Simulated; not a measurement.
Defect calculation, host Te2Mo

Method: DFT PBE+D3(BJ), scalar-relativistic, plane waves, PAW. (420 eV cutoff, 2×2×2 k-mesh, Gaussian smearing of 0.01 eV, collinear spin in charge 0 alone)

Host crystal, relaxed:

```yaml
crystal:
  lattice:
    - [3.49697, 0.00000, 0.00000]
    - [-1.74849, 3.02847, 0.00000]
    - [0.00000, 0.00000, 13.70217]
  atoms:
    - { symbol: Te, position: [0.33333, 0.66667, 0.11737] }
    - { symbol: Te, position: [0.66667, 0.33333, 0.61742] }
    - { symbol: Te, position: [0.66667, 0.33333, 0.88263] }
    - { symbol: Te, position: [0.33333, 0.66667, 0.38258] }
    - { symbol: Mo, position: [0.33333, 0.66667, 0.75002] }
    - { symbol: Mo, position: [0.66667, 0.33333, 0.24998] }
```

Supercell of 42 atoms, rows in host cell vectors: -1 -3 0; 3 2 0; 0 0 1. Atoms relax at the host's cell, keeping the symmetry that the supercell leaves at the site. The cell is small, so energies carry finite-size errors of tenths of an eV. The host's Kohn–Sham gap is 0.60 eV. Atoms are taken from and returned to the elements' standard states. Charged cells are corrected for image charges with the computed static dielectric tensor (mean 19.4) and aligned with the host's potential at far atoms (alignment terms reach 0.21 eV; the program doubts the alignment in some charges, where it is up to 0.21 eV). No band-filling term is added, and the Fermi level counts from the host's valence band top.

Spin-orbit coupling is left out, which matters for the bands and energies of heavy elements. Starting moments were lost in some runs.

The defect is an interstitial at (0.000, 0.000, 0.179) of the host cell.

```json
{"charge": "+1", "E_f at the valence band top (eV)": "-0.07", "over the neutral state (eV)": "-0.54", "moment (μB)": "0.00", "largest move (Å)": "0.98", "atoms near the site": "3 Mo at 1.98 Å"}
{"charge": "0", "E_f at the valence band top (eV)": "0.47", "over the neutral state (eV)": "0.00", "moment (μB)": "0.12", "largest move (Å)": "0.96", "atoms near the site": "3 Mo at 1.98 Å"}
{"charge": "-1", "E_f at the valence band top (eV)": "1.13", "over the neutral state (eV)": "0.66", "moment (μB)": "0.00", "largest move (Å)": "0.98", "atoms near the site": "3 Mo at 1.98 Å"}
```

Among the charges computed the stable one is +1 at the valence band top, changing to 0 at 0.54 eV. In charge -1 the extra carrier would gain by moving to a band edge of the host, so it isn't bound in the gap. In charge 0, -1 the cell has partly filled bands: a level of the defect may be part filled, the carrier may sit in the host's bands, or levels may cross between the k points, so transitions that involve it are doubtful. Other sites of the defect weren't tried. Fractional moments come from partly filled bands of the small cell.

Q: Which element is it? Judge by the nearest distance in charge 0 and covalent radii.
A. Co
B. Ru
C. H
D. Al
E. Mo

A: C. The nearest neighbour is Mo at 1.98 Å, and the summed covalent radii with Mo are 2.75 Å for Al, 2.80 Å for Co, 1.85 Å for H, 3.08 Å for Mo, 3.00 Å for Ru, so H fits best. Bonds can miss such sums by a tenth of an ångström or more.

Wall times, where recorded: PBE+D3(BJ) single point (42 atoms), 14 s; PBE+D3(BJ) relaxation (3 runs, 43 atoms), 73 s to 6.6 min each. They ran on 4 threads of Intel Xeon 6975P-C (Granite Rapids). Launch command: `dft run input.yaml --threads 4 --pin off --max-ram 10240MiB --backend cpu --events-out ev --progress --plain --runs-dir out`. Each time covers all that its run computed. The machines were shared with other jobs. The program was a development build.
